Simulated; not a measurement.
# CdTe (F-43m): Mg in place of Cd

Aim: put Mg in place of Cd into a supercell of CdTe (F-43m) with 54 atoms, relax the atoms and find what it costs and how the neighbours respond.

All numbers below are computed with an electronic-structure code (DFT PBE, scalar-relativistic, plane waves, PAW).

2 further runs of the same task are left out: 1 that didn't finish, 1 set aside as unsound or not needed. Runs told in other sessions of the task aren't counted.

## (1) The structure to begin with

The cell holds 54 atoms (Cd26MgTe27): a = 14.043 Å, b = 14.043 Å, c = 14.043 Å, α = 60.00°, β = 60.00°, γ = 60.00°.

The coordinates of this cell stand in the input of its own run.

The host was relaxed before at PBE: a = 6.620 Å, b = 6.620 Å, c = 6.620 Å, α = 90.00°, β = 90.00°, γ = 90.00° (conventional cell), 36.265 Å³/atom.

Places, in fractions of the supercell: Mg in place of Cd at (0.667, 0.667, 0.667). The start keeps the symmetry of the ideal site.

Earlier runs gave the host's free energy in this supercell, -411354.012 eV, the gap of its unit cell over the zone, 0.58 eV.

## (2) Charge 0, atoms relaxed

Contents of input.yaml:

```yaml
crystal:
  lattice:
    - [0.0, -9.930060726, -9.930060726]
    - [-9.930060726, -9.930060726, 0.0]
    - [-9.930060726, 0.0, -9.930060726]
  atoms:
    - { symbol: Mg, position: [0.6666666667, 0.6666666667, 0.6666666667] }
    - { symbol: Cd, position: [0.6666666667, 0.3333333333, 0.6666666667] }
    - { symbol: Cd, position: [0.6666666667, 0.0, 0.6666666667] }
    - { symbol: Cd, position: [0.6666666667, 0.6666666667, 0.3333333333] }
    - { symbol: Cd, position: [0.6666666667, 0.3333333333, 0.3333333333] }
    - { symbol: Cd, position: [0.6666666667, 0.0, 0.3333333333] }
    - { symbol: Cd, position: [0.6666666667, 0.6666666667, 0.0] }
    - { symbol: Cd, position: [0.6666666667, 0.3333333333, 0.0] }
    - { symbol: Cd, position: [0.6666666667, 0.0, 0.0] }
    - { symbol: Cd, position: [0.3333333333, 0.6666666667, 0.6666666667] }
    - { symbol: Cd, position: [0.3333333333, 0.3333333333, 0.6666666667] }
    - { symbol: Cd, position: [0.3333333333, 0.0, 0.6666666667] }
    - { symbol: Cd, position: [0.3333333333, 0.6666666667, 0.3333333333] }
    - { symbol: Cd, position: [0.3333333333, 0.3333333333, 0.3333333333] }
    - { symbol: Cd, position: [0.3333333333, 0.0, 0.3333333333] }
    - { symbol: Cd, position: [0.3333333333, 0.6666666667, 0.0] }
    - { symbol: Cd, position: [0.3333333333, 0.3333333333, 0.0] }
    - { symbol: Cd, position: [0.3333333333, 0.0, 0.0] }
    - { symbol: Cd, position: [0.0, 0.6666666667, 0.6666666667] }
    - { symbol: Cd, position: [0.0, 0.3333333333, 0.6666666667] }
    - { symbol: Cd, position: [0.0, 0.0, 0.6666666667] }
    - { symbol: Cd, position: [0.0, 0.6666666667, 0.3333333333] }
    - { symbol: Cd, position: [0.0, 0.3333333333, 0.3333333333] }
    - { symbol: Cd, position: [0.0, 0.0, 0.3333333333] }
    - { symbol: Cd, position: [0.0, 0.6666666667, 0.0] }
    - { symbol: Cd, position: [0.0, 0.3333333333, 0.0] }
    - { symbol: Cd, position: [0.0, 0.0, 0.0] }
    - { symbol: Te, position: [0.5833333333, 0.5833333333, 0.5833333333] }
    - { symbol: Te, position: [0.5833333333, 0.25, 0.5833333333] }
    - { symbol: Te, position: [0.5833333333, 0.9166666667, 0.5833333333] }
    - { symbol: Te, position: [0.5833333333, 0.5833333333, 0.25] }
    - { symbol: Te, position: [0.5833333333, 0.25, 0.25] }
    - { symbol: Te, position: [0.5833333333, 0.9166666667, 0.25] }
    - { symbol: Te, position: [0.5833333333, 0.5833333333, 0.9166666667] }
    - { symbol: Te, position: [0.5833333333, 0.25, 0.9166666667] }
    - { symbol: Te, position: [0.5833333333, 0.9166666667, 0.9166666667] }
    - { symbol: Te, position: [0.25, 0.5833333333, 0.5833333333] }
    - { symbol: Te, position: [0.25, 0.25, 0.5833333333] }
    - { symbol: Te, position: [0.25, 0.9166666667, 0.5833333333] }
    - { symbol: Te, position: [0.25, 0.5833333333, 0.25] }
    - { symbol: Te, position: [0.25, 0.25, 0.25] }
    - { symbol: Te, position: [0.25, 0.9166666667, 0.25] }
    - { symbol: Te, position: [0.25, 0.5833333333, 0.9166666667] }
    - { symbol: Te, position: [0.25, 0.25, 0.9166666667] }
    - { symbol: Te, position: [0.25, 0.9166666667, 0.9166666667] }
    - { symbol: Te, position: [0.9166666667, 0.5833333333, 0.5833333333] }
    - { symbol: Te, position: [0.9166666667, 0.25, 0.5833333333] }
    - { symbol: Te, position: [0.9166666667, 0.9166666667, 0.5833333333] }
    - { symbol: Te, position: [0.9166666667, 0.5833333333, 0.25] }
    - { symbol: Te, position: [0.9166666667, 0.25, 0.25] }
    - { symbol: Te, position: [0.9166666667, 0.9166666667, 0.25] }
    - { symbol: Te, position: [0.9166666667, 0.5833333333, 0.9166666667] }
    - { symbol: Te, position: [0.9166666667, 0.25, 0.9166666667] }
    - { symbol: Te, position: [0.9166666667, 0.9166666667, 0.9166666667] }
  host:
    lattice:
      - [0.0, 3.310020242, 3.310020242]
      - [3.310020242, 0.0, 3.310020242]
      - [3.310020242, 3.310020242, 0.0]
    atoms:
      - { symbol: Cd, position: [0.0, 0.0, 0.0] }
      - { symbol: Te, position: [0.25, 0.25, 0.25] }
basis:
  ecutwfc: 420
  xc_grid: 2
kpoints:
  mp_grid: { grid: [2, 2, 2], shift: [0.0, 0.0, 0.0] }
hamiltonian:
  xc: pbe
scf:
  occupations: { method: gaussian, width: 0.02 }
output:
  forces: true
  stress: false
  eigenvalues: true
  charged_corrections: { defect_position: [0.66666667, 0.66666667, 0.66666667] }
  write_density: true
  write_potential: true
  elf: true
  volumetric_format: npy
relax:
  adjacent_minimum: "off"
  f_tol: 0.03
  max_steps: 40
```

Launch:

```sh
$ dft run input.yaml --threads 8 --pin off --max-ram 16384MiB --backend cpu --events-out ev --progress --plain --runs-dir out
```

Standard output (excerpt; [...] marks lines left out):

```text
Warning: RAYON_NUM_THREADS=8 ignored (pool sized by the plan → 8); use --threads N
[...]
Pseudopotentials: kind: paw
Pseudopotential: Mg, paw, valence charge 10, recommended cutoff 420 eV (normal), Mg.paw
Pseudopotential: Cd, paw, valence charge 20, recommended cutoff 420 eV (normal), Cd.paw
Pseudopotential: Te, paw, valence charge 16, recommended cutoff 420 eV (normal), Te.paw
Functional definition: PBE
[...]
Crystal: 54 atoms, lattice volume = 1958.329 Å³
Basis set: ecut = 420 eV, 38421 PW (Γ), exchange–correlation on 192×192×192 points (8 copies of the dense FFT grid, shifted against one another)
Bands: 578, of which v1, the nominal top of the filled ones, is band 481 counted from 1 (480 counted from 0)
[...]
relax step   3: F+E_penalty+E_count = -405024.18041466 eV  Δ(F+E_penalty+E_count) = -1.333e-2 eV  max|allowed force component| = 6.236e-3 eV/Å  Δτ_max = 0.0336 Å  (7 SCF iters, accepted)
SCF converged after 7 iterations
Free energy (F): -405024.180415 eV
[...]
E sigma→0 (E₀):  -405024.180415 eV
Fermi energy:    6.801590 eV
[...]
--- Forces (eV/Å), atoms counted from 1 ---
  atom   1  Mg     0.00000000     0.00000000     0.00000000
  atom   2  Cd    -0.00054989    -0.00054989    -0.00099396
  atom   3  Cd     0.00054989     0.00054989    -0.00099396
  atom   4  Cd    -0.00054989    -0.00099396    -0.00054989
  atom   5  Cd     0.00168502    -0.00168502    -0.00168502
  atom   6  Cd     0.00099396     0.00054989    -0.00054989
  atom   7  Cd     0.00054989    -0.00099396     0.00054989
  atom   8  Cd     0.00099396    -0.00054989     0.00054989
[...]
--- Band table (eV) ---
```

(Continued in part 2 of 3.)

Cost: 4 of the runs behind this (inputs of 2 to 54 atoms) took 1.4 s to 2.8 min of wall time each, on 8 threads of Arm Neoverse V2. Among them: PBE cell relaxation (2 atoms), 1.5 s; PBE single point (54 atoms), 37 s; PBE relaxation (54 atoms), 2.8 min. The times give a sense of scale, and aren't a controlled comparison. The machines were shared with other jobs. The program was a development build.
